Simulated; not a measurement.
# Al2O3 (P-6m2): reference runs

Reference runs on Al2O3: the cell as given and a disturbed copy.

All numbers are computed with an electronic-structure code; they aren't measurements. Logs are shortened: lines on timing, memory, paths and dates and some standing lists are left out, and cuts for length are marked.

## 1. The structure

It takes space group P-6m2 (No. 187, hexagonal). Conventional cell: a = 2.884 Å, b = 2.884 Å, c = 9.337 Å, α = 90.00°, β = 90.00°, γ = 120.00°. Al (site symmetry 3m) is surrounded by 3 O at 1.80 Å. O (site symmetry 3m) is surrounded by 3 Al at 1.80 Å. O (site symmetry -6m2) is surrounded by 6 Al at 2.18 Å.

Measurements of this composition are mostly on another form, of space group No. 167.

## 2. Single point, PBE

Contents of input.yaml:

```yaml
crystal:
  lattice:
    - [2.8843249483, 0.0, 0.0]
    - [-1.4421624742, 2.497898678, 0.0]
    - [0.0, 0.0, 9.33675446]
  atoms:
    - { symbol: Al, position: [0.0, 0.0, 0.85000767] }
    - { symbol: Al, position: [0.0, 0.0, 0.14999233] }
    - { symbol: O, position: [0.3333333333, 0.6666666667, 0.77768308] }
    - { symbol: O, position: [0.6666666667, 0.3333333333, 0.0] }
    - { symbol: O, position: [0.3333333333, 0.6666666667, 0.22231692] }
hamiltonian:
  xc: pbe
  pseudopotentials: { kind: paw }
kpoints:
  mp_grid: { grid: [11, 11, 3] }
scf:
  occupations: { method: fermi_dirac, width: 0.05 }
output:
  forces: true
  stress: true
  eigenvalues: true
  write_density: true
  write_potential: true
  elf: true
  volumetric_format: npy
```

Potentials or basis: built-in PAW.

The run is started by

```bash
$ dft run input.yaml --threads 2 --pin off --max-ram 5120MiB --backend cpu --events-out ev --progress --plain --runs-dir out
```

Log:

```text
Warning: RAYON_NUM_THREADS=2 ignored (pool sized by the plan → 2); use --threads N
Engine: dft, x86_64-unknown-linux-gnu
Pseudopotentials: kind: paw
Pseudopotential: Al, paw, valence charge 3, recommended cutoff 420 eV (normal), Al.paw
Pseudopotential: O, paw, valence charge 6, recommended cutoff 420 eV (normal), O.paw
Functional definition: PBE
  parameter kappa = 0.804
  parameter beta = 0.06672455060314922
  exchange = pbe_x(kappa = kappa, mu = beta*pi^2/3)
  correlation = pbe_c(beta = beta)
Crystal: 5 atoms, lattice volume = 67.269 Å³
Basis set: ecut = 420 eV, 1315 PW (Γ), exchange–correlation on 40×40×128 points (8 copies of the dense FFT grid, shifted against one another)
Bands: 17, of which v1, the nominal top of the filled ones, is band 12 counted from 1 (11 counted from 0)
Symmetry: 12 space group operations
Space group: P-6m2 (ITA 187), of the structure as read, at distance tolerance 4.1e-5 Å
k-points: 32 of 363 (time reversal used)
Non-local potential: Al, projectors of the file, l = 0: 2, l = 1: 2, l = 2: 1
Non-local potential: O, projectors of the file, l = 0: 2, l = 1: 2, l = 2: 1
PAW form: soft (Blöchl's): semilocal exchange-correlation on the pseudo side does not see the compensation charge
PAW one-centre angular grid: Al, 110 points (default); XC on 64 Gauss nodes
PAW one-centre angular grid: O, 110 points (default); XC on 64 Gauss nodes
Initial density: superposition of atomic densities (neutral atoms: chi_scale 0, normalization atom), corrected by the library's trained network
Initial wavefunctions: pseudopotential atomic-orbital guess
Functional: x = pbe(κ = 0.804, μ = 0.2195149727645171), c = pbe(β = 0.06672455060314922)
SCF iter   1: F=—  HF=-2783.799398 eV  |F-HF|=—  |Δ(HF+E_count)|=         —  Δρ=2.66e-3  dr2=1.32e-2  ethr=1.77e-3  ⟨swp⟩=7.8  Hψ=3806  notcnv=0
preconditioner: auto → none  [insulator: Δε(μ)=4.854 eV  Ē_g=15.939 eV  σ=0.050 eV  W_gap=1.00  n_scr=6 (ndim 8)  ℏωp=22.2 eV  f_vac=0.285  D(μ)=0.00/eV (n_scr^D=0)  ε∞_Penn≈2.9]
SCF iter   2: F=—  HF=-2783.799878 eV  |F-HF|=—  |Δ(HF+E_count)|=   4.80e-4  Δρ=2.77e-3  dr2=5.38e-3  ethr=5.48e-5  ⟨swp⟩=3.3  Hψ=1326  notcnv=0  defer=32
SCF iter   3: F=—  HF=-2783.799666 eV  |F-HF|=—  |Δ(HF+E_count)|=   2.12e-4  Δρ=8.73e-4  dr2=4.89e-4  ethr=2.24e-5  ⟨swp⟩=2.2  Hψ=900  notcnv=0  defer=32
SCF iter   4: F=—  HF=-2783.801051 eV  |F-HF|=—  |Δ(HF+E_count)|=   1.38e-3  Δρ=3.30e-4  dr2=6.58e-5  ethr=2.04e-6  ⟨swp⟩=3.2  Hψ=1098  notcnv=0  defer=32
SCF iter   5: F=—  HF=-2783.801004 eV  |F-HF|=—  |Δ(HF+E_count)|=   4.67e-5  Δρ=6.47e-5  dr2=1.67e-6  ethr=2.74e-7  ⟨swp⟩=2.6  Hψ=988  notcnv=0  defer=31
SCF iter   6: F=—  HF=-2783.801004 eV  |F-HF|=—  |Δ(HF+E_count)|=   6.24e-8  Δρ=1.36e-5  dr2=1.27e-7  ethr=6.96e-9  ⟨swp⟩=2.5  Hψ=975  notcnv=0  defer=31
SCF iter   7: F=-2783.801004 eV  HF=-2783.801004 eV  |F-HF|=7.98e-9  |Δ(HF+E_count)|=   8.03e-9  Δρ=5.21e-6  dr2=1.39e-8  ethr=4.17e-10  ⟨swp⟩=15.9  Hψ=4600  notcnv=0
SCF 1 converged in 7 iterations: F = -2783.801004 eV  dr2 = 1.39e-8
WARN: The output density's exchange-correlation potential varies sharply where the density is thin. Do not read a vacuum level from v_tot or v_xc, or from such a field of the output density. On a cell that repeats whose density bears no net charge and no dipole along the vacuum's axis use v_es (v_loc + v_h of the components); under efield.dipole_correction with no amplitude use v_es + v_field, which holds any external_charges[].barrier, or the levels of the report's work_function block, which leave it out; under a non-zero efield.amplitude the vacuum is tilted and has no level; on a cell that repeats and bears such a dipole with no correction it is tilted too, and efield.dipole_correction with no amplitude gives each side of its ramp a level where efield: is served; in a cell that repeats whose density bears a net charge (total_charge, or a fill off its count) it is curved and has none; of a slab under crystal.periodic whose density bears no net charge use v_es, which has a level on each side, short of where the two are joined; of another it falls or rises all the way out and has none; of a slab beside external_charges read slab_vacuum_level instead, which it has where they leave it neutral. The grid or the basis barely resolves most such structure, and the values can differ between equally converged runs; as a rule a tighter scf.convergence.dr2_threshold does not remove it. Where the density itself ripples (under the LDA too) a higher basis.ecutwfc lessens it. The files hold the spikes' plane waves up to the density's cutoff. Files: v_tot_of_output_density and the like, and their columns of v_z.tsv (output.write_potential); v_xc_of_output_density and the like, and their columns of v_comp_z.tsv (output.write_potential_components). Measured: with its Gaussian average of σ = 0.25 Å subtracted twice, the exchange-correlation potential is over 0.1 eV at 1550 of the grid points where the equally averaged density (valence and model cores) is under 1e-3 e/Å³, and 1.77 eV at the most among them, at an averaged density of 5.0e-4 e/Å³. The input density's (outcome.potential() and, of a run that writes arrays, v_tot and v_xc) is over 0.1 eV, so measured, at 1550 points of its own thin density, 1.79 eV at the most. See output.write_potential in the manual, Limitations
SCF converged after 7 iterations
Free energy (F): -2783.801004 eV
Harris-Foulkes:  -2783.801004 eV  (|F-HF|=7.98e-9)
Internal energy: -2783.801004 eV  (E = F + TS)
E sigma→0 (E₀):  -2783.801004 eV
Fermi energy:    4.390595 eV
--- Per-component energies (eV) ---
  E_band       = -101.215989
  E_kinetic    = 585.792989
  E_local      = -2594.159465  (includes V_loc(G=0)·N_el)
  E_nonlocal   = 162.289057
  E_hartree    = 1103.485601
  E_xc         = -305.159476
  E_vxc        = -346.201404  (∫ρ·V_xc dr)
  E_paw        = -1410.213173  (= ΣΔE_a)
  E_vpaw       = -115.920957  (= ΣTr[D̂ρ^β])
  E_aug_tail   = 0.007539  (compensation charges beyond the density's cutoff)
  E_ewald      = -325.844076
  E_smearing   = -0.000000  (= −TS)
  E_closure    = -0.000000  (closes the sum)
  Σ components = -2783.801004   (vs F -2783.801004, Δ=0.00e0)
--- Forces (eV/Å), atoms counted from 1 ---
  atom   1  Al    -0.00000000    -0.00000000     0.04123581
  atom   2  Al    -0.00000000    -0.00000000    -0.04123581
  atom   3  O      0.00000000     0.00000000    -0.04204928
  atom   4  O     -0.00000000    -0.00000000     0.00000000
  atom   5  O      0.00000000     0.00000000     0.04204928
  max |Σ_I F_I| component: 2.41e-16 eV/Å
--- Stress (GPa, compression-positive) ---
        0.054094       0.000000       0.000000
       -0.000000       0.054094       0.000000
        0.000000       0.000000       0.113794
  P = ⅓ Tr σ = 0.0740 GPa (0.740 kbar)
--- Band table (eV; the first three rows and the last of 32) ---
  k-point 0: bands = ["-16.7622", "-15.7576", "-14.5802", "-3.0485", "-0.2230", "0.4272", "0.4272", "0.6472", "0.6472", "1.3906", "1.3906", "1.6662", "6.6915", "9.3001", "9.6962", "11.0365", "14.7874"]
  k-point 1: bands = ["-16.7621", "-15.7579", "-14.5800", "-3.0528", "-0.1973", "0.4270", "0.4270", "0.6468", "0.6468", "1.3904", "1.3904", "1.6299", "6.7973", "8.9357", "9.8540", "11.2684", "14.6221"]
  k-point 2: bands = ["-16.6621", "-15.6829", "-14.5437", "-2.9899", "-0.4588", "0.1931", "0.2195", "0.3262", "0.5848", "1.1003", "1.3617", "1.8117", "7.1754", "9.5341", "9.9866", "11.3186", "14.7088"]
  k-point 31: bands = ["-14.6777", "-14.5594", "-14.4704", "-3.5635", "-3.2275", "-2.1096", "-1.9133", "-1.9041", "-0.7405", "0.4741", "0.9109", "1.8472", "11.3879", "11.4565", "12.5239", "13.9457", "14.5376"]
```

Wall time 5 s (2 threads of Intel Xeon at 2.50GHz (Skylake/Cascade Lake), shared host); peak memory 0.37 GiB.

Results:

```
Free energy            : -2783.8010 eV
Pressure               : 0.1 GPa
Largest force          : 0.042 eV/Å
Band gap on the k mesh : 4.79 eV, indirect (least direct gap 5.03 eV)
```

Forces in eV/Å, atoms in the order of the input:
```
Al   0.000  0.000  0.041
Al   0.000  0.000 -0.041
O    0.000  0.000 -0.042
O    0.000  0.000  0.000
O    0.000  0.000  0.042
```

Levels at points of the mesh, in eV from the valence-band top:
```
           k point  band 9  band 10  band 11  band 12  band 13  band 14  band 15  band 16
(0.00, 0.00, 0.00)   -1.25    -0.51    -0.51    -0.23     4.79     7.40     7.80     9.14
```

Caveat: odd divisions of the mesh miss points on the zone boundary, where band edges often lie, so the gap on the mesh can be too wide; the pressure holds a Pulay correction of +0.5 GPa for the finite cutoff. Expect the measured gap to be larger: semilocal functionals such as PBE lack the derivative discontinuity.

## 3. Single point, PBE (atoms moved at random, drawn with an rms of 0.05 Å)

Contents of input.yaml:

```yaml
crystal:
  lattice:
    - [2.8843249483, 0.0, 0.0]
    - [-1.4421624742, 2.497898678, 0.0]
    - [0.0, 0.0, 9.33675446]
  atoms:
    - { symbol: Al, position: [-0.009825, -0.004433, 0.855956] }
    - { symbol: Al, position: [0.003157, 0.009505, 0.148777] }
    - { symbol: O, position: [0.314975, 0.667874, 0.780873] }
    - { symbol: O, position: [0.65966, 0.33433, -0.001907] }
    - { symbol: O, position: [0.341011, 0.677399, 0.221114] }
hamiltonian:
  xc: pbe
  pseudopotentials: { kind: paw }
kpoints:
  mp_grid: { grid: [11, 11, 3] }
scf:
  occupations: { method: fermi_dirac, width: 0.05 }
output:
  forces: true
  stress: true
  eigenvalues: true
```

Potentials or basis: built-in PAW.

The run is started by

```bash
$ dft run input.yaml --threads 2 --pin off --max-ram 5120MiB --backend cpu --events-out ev --progress --plain --runs-dir out
```

Run time: 17 s. Hardware: 2 threads of Intel Xeon at 2.50GHz (Skylake/Cascade Lake), shared host; peak memory 0.52 GiB.

The run converged. Its results:

| Item | Value |
| --- | --- |
| Free energy | -2783.7540 eV |
| Pressure | 0.9 GPa |
| Largest force | 1.253 eV/Å |
| Band gap on the k mesh | 4.61 eV, indirect (least direct gap 4.87 eV) |

Forces on the atoms (eV/Å):
```
Al  -0.529  0.213 -1.115
Al   0.206  0.082  0.320
O    0.577 -0.239  0.195
O   -0.024  0.036  0.653
O   -0.230 -0.092 -0.052
```

Stress tensor (GPa, compression positive):
```
-0.09 -0.56 -1.57
-0.56 -0.54  0.30
-1.56  0.30  3.36
```

Levels at points of the mesh, in eV from the valence-band top:
```csv
k point,band 9,band 10,band 11,band 12,band 13,band 14,band 15,band 16
"(0.00, 0.00, 0.00)",-1.20,-0.69,-0.58,-0.26,4.61,7.24,7.91,9.13
```

Caveat: odd divisions of the mesh miss points on the zone boundary, where band edges often lie, so the gap on the mesh can be too wide; the pressure holds a Pulay correction of +0.5 GPa for the finite cutoff.
